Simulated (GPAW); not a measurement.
# MgO2 (Pa-3) in GPAW: a series of runs

One crystal, MgO2, is run at these levels: PBE; tasks: single point.

Everything below comes from runs of GPAW 26.7.0. Logs are shortened: lines on timing, memory, paths and dates and some standing lists are left out, and cuts for length are marked. The log counts tension as positive stress, the text compression.

### 1 Starting point

The structure is cubic, space group Pa-3 (No. 205). The conventional cell has a = 4.829 Å, b = 4.829 Å, c = 4.829 Å, α = 90.00°, β = 90.00°, γ = 90.00°. Around Mg (site symmetry -3) lie 6 O at 2.07 Å. O (site symmetry 3) is surrounded by 1 O at 1.50 Å.

The cell is a database's computed one.

### 2 Single point, PBE

File run.py:

```python
from ase.dft.bandgap import bandgap
from ase.io import read, write
from ase.units import GPa
from gpaw import GPAW, PW

atoms = read('MgO2.cif')

calc = GPAW(mode=PW(800),
            xc='PBE',
            kpts={'size': (4, 4, 4), 'gamma': True},
            occupations={'name': 'fermi-dirac', 'width': 0.05},
            nbands=71,
            convergence={'density': 1e-05, 'energy': 1e-05},
            maxiter=100,
            txt='gpaw.txt')
atoms.calc = calc
energy = atoms.get_potential_energy()
forces = atoms.get_forces()
stress = atoms.get_stress()
calc.write('gs.gpw')
write('result.traj', atoms)
print(f'Energy: {energy:.6f} eV')
print('Forces (eV/A):')
print(forces.round(4))
print('Stress (GPa):', (stress / GPa).round(3))
print('Fermi level:', round(calc.get_fermi_level(), 4), 'eV')
print(f'Gap: {bandgap(calc)[0]:.4f} eV, direct: {bandgap(calc, direct=True)[0]:.4f} eV')
```

File MgO2.cif:

```cif
data_MgO2
_cell_length_a 4.82861247
_cell_length_b 4.82861247
_cell_length_c 4.82861247
_cell_angle_alpha 90.00000000
_cell_angle_beta 90.00000000
_cell_angle_gamma 90.00000000
_space_group_name_H-M_alt 'Pa-3'
_space_group_name_Hall '-P 2ac 2ab 3'
_space_group_IT_number 205
loop_
_space_group_symop_operation_xyz
'x,y,z'
'-x,-y,-z'
'-x+1/2,-y,z+1/2'
'x+1/2,y,-z+1/2'
'x+1/2,-y+1/2,-z'
'-x+1/2,y+1/2,z'
'-x,y+1/2,-z+1/2'
'x,-y+1/2,z+1/2'
'z,x,y'
'-z,-x,-y'
'z+1/2,-x+1/2,-y'
'-z+1/2,x+1/2,y'
'-z,x+1/2,-y+1/2'
'z,-x+1/2,y+1/2'
'-z+1/2,-x,y+1/2'
'z+1/2,x,-y+1/2'
'y,z,x'
'-y,-z,-x'
'-y,z+1/2,-x+1/2'
'y,-z+1/2,x+1/2'
'-y+1/2,-z,x+1/2'
'y+1/2,z,-x+1/2'
'y+1/2,-z+1/2,-x'
'-y+1/2,z+1/2,x'
loop_
_atom_site_label
_atom_site_type_symbol
_atom_site_symmetry_multiplicity
_atom_site_Wyckoff_symbol
_atom_site_fract_x
_atom_site_fract_y
_atom_site_fract_z
_atom_site_occupancy
Mg1 Mg 4 a 0.0000000000 0.0000000000 0.0000000000 1
O1 O 8 c 0.5894244400 0.9105755600 0.0894244400 1
```

Potentials or basis: GPAW PAW data sets (gpaw-data 1.2.1), pw.

Started as:

```
$ OMP_NUM_THREADS=1 python run.py
```

gpaw.txt:

```text
__  _  _
 | _ |_)|_||  |
 |__||  | ||/\| - 26.7.0

Input parameters:
  mode=PW(ecut=800.0),
  convergence={'density': 1e-05, 'energy': 1e-05},
  kpts=MonkhorstPack(size=(4, 4, 4), gamma=True),
  maxiter=100,
  nbands=71,
  occupations=Occupations(name='fermi-dirac', width=0.05),
  xc=XC(name='PBE')

Diagonalizing LCAO Hamiltonian
Converting LCAO to pw mode
    .-----------.
   /|           |
  / O           |
 *  | O         |
 | MgO    O     |
 |  |  O    O   |
 |  .--Mg--O----.
 | /     Mg  O /
 |/           /
 Mg----------*

Atoms  # Å, Bohr magnetons
|    | symbol |        x |        y |        z |    initial magnetic moments |
|----|--------|----------|----------|----------|-----------------------------|
|  0 |     Mg | 0.000000 | 0.000000 | 0.000000 | ( 0.0000,  0.0000,  0.0000) |
|  1 |     Mg | 2.414306 | 0.000000 | 2.414306 | ( 0.0000,  0.0000,  0.0000) |
|  2 |     Mg | 2.414306 | 2.414306 | 0.000000 | ( 0.0000,  0.0000,  0.0000) |
|  3 |     Mg | 0.000000 | 2.414306 | 2.414306 | ( 0.0000,  0.0000,  0.0000) |
|  4 |      O | 2.846102 | 4.396817 | 0.431796 | ( 0.0000,  0.0000,  0.0000) |
|  5 |      O | 1.982510 | 0.431796 | 4.396817 | ( 0.0000,  0.0000,  0.0000) |
|  6 |      O | 4.396817 | 0.431796 | 2.846102 | ( 0.0000,  0.0000,  0.0000) |
|  7 |      O | 0.431796 | 4.396817 | 1.982510 | ( 0.0000,  0.0000,  0.0000) |
|  8 |      O | 0.431796 | 2.846102 | 4.396817 | ( 0.0000,  0.0000,  0.0000) |
|  9 |      O | 4.396817 | 1.982510 | 0.431796 | ( 0.0000,  0.0000,  0.0000) |
| 10 |      O | 1.982510 | 1.982510 | 1.982510 | ( 0.0000,  0.0000,  0.0000) |
| 11 |      O | 2.846102 | 2.846102 | 2.846102 | ( 0.0000,  0.0000,  0.0000) |

Unit cell  # Å
| periodic |        x |        y |        z |  lengths |    angles |
|----------|----------|----------|----------|----------|-----------|
|      yes | 4.828612 | 0.000000 | 0.000000 | 4.828612 | 90.000000 |
|      yes | 0.000000 | 4.828612 | 0.000000 | 4.828612 | 90.000000 |
|      yes | 0.000000 | 0.000000 | 4.828612 | 4.828612 | 90.000000 |

Number of symmetries: 6
Symmetry operations  # r_c * U_cc + t_c -> r_c
|   | kind |            matrix            |
|---|------|------------------------------|
| 0 |  E   |  1, 0, 0,  0, 1, 0,  0, 0, 1 |
| 1 |  C3  |  0, 1, 0,  0, 0, 1,  1, 0, 0 |
| 2 |  C3  |  0, 0, 1,  1, 0, 0,  0, 1, 0 |
| 3 |  S6  |  0, 0,-1, -1, 0, 0,  0,-1, 0 |
| 4 |  S6  |  0,-1, 0,  0, 0,-1, -1, 0, 0 |
| 5 |  i   | -1, 0, 0,  0,-1, 0,  0, 0,-1 |

BZ-sampling:
  Number of BZ points: 64
  Number of IBZ points: 14

  Monkhorst-Pack size: [4, 4, 4]
  Monkhorst-Pack shift: [0.125, 0.125, 0.125]

K-points  # in reciprocal-cell coordinates
|     |                                coordinates |     weight |
|-----|--------------------------------------------|------------|
|   0 | (  0.00000000,   0.00000000,   0.00000000) | 0.01562500 |
|   1 | (  0.25000000,   0.00000000,  -0.25000000) | 0.09375000 |
|   2 | (  0.25000000,   0.00000000,   0.00000000) | 0.09375000 |
|   3 | (  0.25000000,   0.25000000,  -0.25000000) | 0.09375000 |
|   4 | (  0.25000000,   0.25000000,   0.00000000) | 0.09375000 |
|   5 | (  0.25000000,   0.25000000,   0.25000000) | 0.03125000 |
|   6 | (  0.50000000,   0.00000000,   0.00000000) | 0.04687500 |
|   7 | (  0.50000000,   0.00000000,   0.25000000) | 0.09375000 |
|   8 | (  0.50000000,   0.25000000,  -0.25000000) | 0.09375000 |
|   9 | (  0.50000000,   0.25000000,   0.00000000) | 0.09375000 |
| ... |                                            |            |
|  13 | (  0.50000000,   0.50000000,   0.50000000) | 0.01562500 |

Plane wave coefficients: 5832
Cutoff: 800.0 eV

Spin-components: 1 (collinear spins)
Bands:           71
Projectors:      60
Spin-degeneracy: 2
Datatype:        complex128

Parallelization:
  kpt:    1
  domain: 1
  band:   1

Density:
  Valence electrons: 88.0
  Components: 1
  Grid points: [32 32 32]
  Charge: 0.0  # |e|

Potential:
  Grid points: [32 32 32]

species:
  Mg:
    name:    Magnesium
    Z:       12.0
    valence: 10
    core:    2
    charge:  0.0  # [|e|]
    compensation charges:
      type: gauss
      rc: 0.33  # [Å]
      lmax: 2
    cutoffs:
      filter: 1.86  # [Å]
      core: 0.54  # [Å]
    projectors
    | kind |    occ | energy [eV] | rcut [Å] |
    |------|--------|-------------|----------|
    |   2s |  2.000 |     -79.840 |    1.090 |
    |   3s |  2.000 |      -4.705 |    1.090 |
    |   2p |  6.000 |     -46.613 |    1.085 |
    |   3p |  0.000 |      -1.330 |    1.085 |
    |    d |        |       0.000 |    1.037 |

    Using partial waves for Mg as LCAO basis

  O:
    name:    Oxygen
    Z:       8.0
    valence: 6
    core:    2
    charge:  0.0  # [|e|]
    compensation charges:
      type: gauss
      rc: 0.21  # [Å]
      lmax: 2
    cutoffs:
      filter: 1.17  # [Å]
      core: 0.83  # [Å]
    projectors
    | kind |    occ | energy [eV] | rcut [Å] |
    |------|--------|-------------|----------|
    |   2s |  2.000 |     -23.961 |    0.688 |
    |   2p |  4.000 |      -9.029 |    0.598 |
    |    s |        |       3.251 |    0.688 |
    |    p |        |      18.182 |    0.598 |
    |    d |        |       0.000 |    0.619 |

    Using partial waves for O as LCAO basis

Reference energy: -38125.397964  # eV

eigensolver:
  PPCG
  Converge bands: occupied
  niter=2

density mixing:
  MSR1-Mixer
  Pratt-step length: 0.05
  Maximum mixing coefficient: 0.75
  Old densities: 10
  SVD Regularization: 0.005
  Good broyden scale: 1.0
  Trust region scale: 1.0
  Backstep threshold: 4.0
  History deletion threshold: 6.0
  Fourier metric: weight=20.0, sigma=0.015

occupation numbers:
  Fermi-Dirac:
    width: 0.0500  # eV

poisson solver:
  ecut: 6400.0  # eV

xc functional:
  name: PBE with 2 nearest neighbor stencil

convergence criteria:
- Maximum integral of absolute [dens]ity change: 1e-05 electrons / valence electron
- Maximum [total energy] change in last 3 cyles: 1e-05 eV / valence electron
- Maximum integral of absolute [eigenst]ate change: 4e-08 eV^2 / valence electron
maximum number of iterations: 100

SCF iterations
|iter     | |      energy | eigst |  dens |
|---------|-|-------------|-------|-------|
|iter:   1| |  -72.666582 | +0.57 |       |
|iter:   2| |  -71.896901 | -1.00 | -0.98 |
|iter:   3| |  -68.375354 | -0.53 | -1.02 |
|iter:   4| |  -68.310080 | -1.92 | -1.58 |
|iter:   5| |  -68.315688 | -2.88 | -2.19 |
|iter:   6| |  -68.316537 | -4.56 | -2.85 |
|iter:   7| |  -68.316590 | -5.61 | -3.45 |
|iter:   8| |  -68.316589c| -6.34 | -4.17 |
|iter:   9| |  -68.316589c| -7.84c| -4.69 |
|iter:  10| |  -68.316589c| -7.89c| -5.09c|

Converged in 10 steps
Energy contributions relative to reference atoms: (reference = -38125.397964)

Energy contributions:
  Kinetic:          79.356874
  Coulomb:         -70.825777
  Zero:              1.696379
  External:          0.000000
  Xc:              -78.544065
  Entropy:          -0.000000
  Spinorbit:         0.000000
  ----------------------------
  Free energy:     -68.316589
  Extrapolated:    -68.316589

dipole moment: (-13.847833, -13.847833, -13.847833)  # |e|*Ang

Fermi level: 5.559
Eigenvalues  # (at kpt = [0.000, 0.000, 0.000])
| band index |      eig [eV] | occ [0-2] |
|------------|---------------|-----------|
|          0 |       -68.326 |     2.000 |
|        ... |               |           |
|         36 |         2.532 |     2.000 |
|         37 |         2.532 |     2.000 |
|         38 |         2.532 |     2.000 |
|         39 |         3.980 |     2.000 |
|         40 |         3.980 |     2.000 |
|         41 |         3.980 |     2.000 |
[... 8 lines left out ...]
|         50 |        15.494 |     0.000 |
|         51 |        15.494 |     0.000 |
|        ... |               |           |
|         70 |        25.271 |     0.000 |

Gap: 3.985 eV
Transition (v -> c):
  (s=0, k=0, n=43, [0.00, 0.00, 0.00]) -> (s=0, k=3, n=44, [0.25, 0.25, -0.25])
Direct/indirect transitions are different
Direct gap: 4.180 eV
Transition at: (s=0, k=6, n=43, [0.50, 0.00, 0.00])

Forces  # eV/Ang
|        x |        y |        z |
|----------|----------|----------|
| -0.00000 |  0.00000 |  0.00000 |  # Mg   0
|  0.00000 | -0.00000 |  0.00000 |  # Mg   1
| -0.00000 |  0.00000 | -0.00000 |  # Mg   2
|  0.00000 | -0.00000 | -0.00000 |  # Mg   3
| -0.05116 |  0.05116 | -0.05117 |  # O    4
|  0.05116 | -0.05116 |  0.05117 |  # O    5
|  0.05116 | -0.05117 | -0.05116 |  # O    6
| -0.05116 |  0.05117 |  0.05116 |  # O    7
| -0.05117 | -0.05116 |  0.05116 |  # O    8
|  0.05117 |  0.05116 | -0.05116 |  # O    9
|  0.05116 |  0.05116 |  0.05116 |  # O   10
| -0.05116 | -0.05116 | -0.05116 |  # O   11

Stress tensor  # eV/Ang^3
|         x |         y |         z |
|-----------|-----------|-----------|
| -0.034477 | -0.000000 | -0.000000 |
| -0.000000 | -0.034477 | -0.000000 |
| -0.000000 | -0.000000 | -0.034477 |

# Writing to gs.gpw (mode='')
```

Wall time 71 s (1 thread of Intel Xeon Platinum 8488C (Sapphire Rapids), shared host); peak memory 0.34 GiB.

Results:

| Item | Value |
| --- | --- |
| Free energy | -68.3166 eV |
| Pressure | 5.5 GPa |
| Largest force | 0.089 eV/Å |
| Band gap on the k mesh | 3.99 eV, indirect (least direct gap 4.18 eV) |

Forces in eV/Å, atoms in the order of the input:
```
Mg   0.000  0.000  0.000
Mg   0.000  0.000  0.000
Mg   0.000  0.000  0.000
Mg   0.000  0.000  0.000
O   -0.051  0.051 -0.051
O    0.051 -0.051  0.051
O    0.051 -0.051 -0.051
O   -0.051  0.051  0.051
O   -0.051 -0.051  0.051
O    0.051  0.051 -0.051
O    0.051  0.051  0.051
O   -0.051 -0.051 -0.051
```

Levels at points of the mesh, in eV from the valence-band top:
```
           k point  band 41  band 42  band 43  band 44  band 45  band 46  band 47  band 48
(0.00, 0.00, 0.00)    -0.49    -0.49     0.00     0.00     4.61     4.63     4.63     4.63
(0.50, 0.00, 0.00)    -0.71    -0.71    -0.12    -0.12     4.06     4.06     4.49     4.49
(0.50, 0.50, 0.00)    -0.49    -0.49    -0.49    -0.49     4.27     4.27     4.27     4.27
(0.50, 0.50, 0.50)    -0.56    -0.56    -0.56    -0.56     4.56     4.56     4.56     4.56
```

A k mesh can miss the band edges. A hybrid or GW would open this gap; PBE tends to underestimate it.

### 3 Single point, PBE

Edit run.py of step 2 so:

```diff
@@ -7,3 +7,3 @@
 
-calc = GPAW(mode=PW(800),
+calc = GPAW(mode=PW(700),
             xc='PBE',
@@ -13,3 +13,3 @@
             convergence={'density': 1e-05, 'energy': 1e-05},
-            maxiter=100,
+            maxiter=75,
             txt='gpaw.txt')
```

File MgO2.cif:

```cif
data_MgO2
_cell_length_a 4.82861247
_cell_length_b 4.82861247
_cell_length_c 4.82861247
_cell_angle_alpha 90.00000000
_cell_angle_beta 90.00000000
_cell_angle_gamma 90.00000000
_space_group_name_H-M_alt 'P1'
_space_group_name_Hall 'P 1'
_space_group_IT_number 1
loop_
_space_group_symop_operation_xyz
'x,y,z'
loop_
_atom_site_label
_atom_site_type_symbol
_atom_site_symmetry_multiplicity
_atom_site_Wyckoff_symbol
_atom_site_fract_x
_atom_site_fract_y
_atom_site_fract_z
_atom_site_occupancy
Mg1 Mg 1 a 0.0000000000 0.0000000000 0.0000000000 1
Mg2 Mg 1 a 0.5000000000 0.0000000000 0.5000000000 1
Mg3 Mg 1 a 0.5000000000 0.5000000000 0.0000000000 1
Mg4 Mg 1 a 0.0000000000 0.5000000000 0.5000000000 1
O1 O 1 a 0.5894244400 0.9105755600 0.0894244400 1
O2 O 1 a 0.9105755600 0.0894244400 0.5894244400 1
O3 O 1 a 0.0894244400 0.5894244400 0.9105755600 1
O4 O 1 a 0.4105755600 0.4105755600 0.4105755600 1
O5 O 1 a 0.5894244400 0.5894244400 0.5894244400 1
O6 O 1 a 0.9105755600 0.4105755600 0.0894244400 1
O7 O 1 a 0.0894244400 0.9105755600 0.4105755600 1
O8 O 1 a 0.4105755600 0.0894244400 0.9105755600 1
```

Potentials or basis: GPAW PAW data sets (gpaw-data 1.2.1), pw.

Started as:

```
$ OMP_NUM_THREADS=1 python run.py
```

It took 63 s on 1 thread of Intel Xeon Platinum 8488C (Sapphire Rapids), shared host; peak memory 0.3 GiB.

It converged, with:

```
Free energy            : -68.2238 eV
Pressure               : 4.3 GPa
Largest force          : 0.089 eV/Å
Band gap on the k mesh : 3.98 eV, indirect (least direct gap 4.18 eV)
```

Forces in eV/Å, atoms in the order of the input:
```
Mg   0.000  0.000  0.000
Mg   0.000  0.000  0.000
Mg   0.000  0.000  0.000
Mg   0.000  0.000  0.000
O   -0.051  0.051 -0.051
O    0.051 -0.051 -0.051
O   -0.051 -0.051  0.051
O    0.051  0.051  0.051
O   -0.051 -0.051 -0.051
O    0.051  0.051 -0.051
O   -0.051  0.051  0.051
O    0.051 -0.051  0.051
```

Levels at points of the mesh, in eV from the valence-band top:
```tsv
k point	band 41	band 42	band 43	band 44	band 45	band 46	band 47	band 48
(0.00, 0.00, 0.00)	-0.49	-0.49	0.00	0.00	4.61	4.63	4.63	4.63
(0.50, 0.00, 0.00)	-0.71	-0.71	-0.12	-0.12	4.06	4.06	4.48	4.48
(0.50, 0.50, 0.00)	-0.49	-0.49	-0.49	-0.49	4.26	4.26	4.26	4.26
(0.50, 0.50, 0.50)	-0.56	-0.56	-0.56	-0.56	4.55	4.55	4.55	4.55
```

Caveat: the k mesh is coarse; the cutoff is short for stress and forces, so pressures can be off by a GPa or more. A k mesh can miss the band edges.
